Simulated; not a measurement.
SnS: electron density at the nuclei under pressure

```
Sn S
1.0
     0.00000    2.90000    2.90000
     2.90000    0.00000    2.90000
     2.90000    2.90000    0.00000
Sn S
1 1
Direct
  0.50000 0.50000 0.50000
  0.00000 0.00000 0.00000
```

Atoms are numbered in the order listed.

The cell is COD entry 1537798, as deposited and not checked against the literature; nothing was relaxed.

Spin–orbit coupling is left out, though it moves levels of the heavy atoms by tenths of an eV or more.

Computed with an electronic-structure code, DFT, PBEsol, all-electron PAW with datasets made for the crystal, scalar-relativistic.

Numerical set-up: a Γ-centred 9×9×9 k mesh, Fermi–Dirac smearing of 0.03 eV, cutoff 260 eV (chosen by the program for this cell), no spin polarisation.

The contact density is the mean electron density over the nuclear volume; its changes set Mössbauer isomer shifts. Changes below are taken from the unscaled cell, where it is 1.23461e+06 e/Å³ at Sn1, 19723.1 e/Å³ at S2.

| V/V(cell) | P (GPa) | Δρ(0) Sn1 (e/Å³) | Δρ(0) S2 (e/Å³) |
| --- | --- | --- | --- |
| 0.9400 | 2.2 | -3.47 | 0.18 |
| 0.9600 | 0.7 | -2.22 | 0.11 |
| 0.9800 | -0.5 | -1.07 | 0.05 |
| 0.9900 | -1.1 | -0.52 | 0.03 |
| 1.0000 | -1.7 | 0.00 | 0.00 |
| 1.0100 | -2.2 | 0.50 | -0.03 |
| 1.0200 | -2.7 | ? | -0.05 |
| 1.0400 | -3.6 | ? | -0.09 |
| 1.0600 | -4.5 | ? | -0.13 |

(1) What belongs in the row "1.0600", column "Δρ(0) Sn1 (e/Å³)"?

(2) What belongs in the row "1.0400", column "Δρ(0) Sn1 (e/Å³)"?

(3) Fill in "Δρ(0) Sn1 (e/Å³)" for the row "1.0200".

The datasets are made afresh for each cell, so very small changes are uncertain.

Answers

(1) 2.75.

(2) 1.90.

(3) 0.99.

Timing: 9 timed runs behind this (inputs of 2 atoms) took 4.6 to 9.3 s of wall time each (median 4.7 s), on one thread of Arm Neoverse V1. Launch command: `dft run input.yaml --threads 1 --pin off --max-ram 3072MiB --backend cpu --events-out ev --progress --plain --runs-dir out`. The hosts were shared with other jobs. The program was a development build.
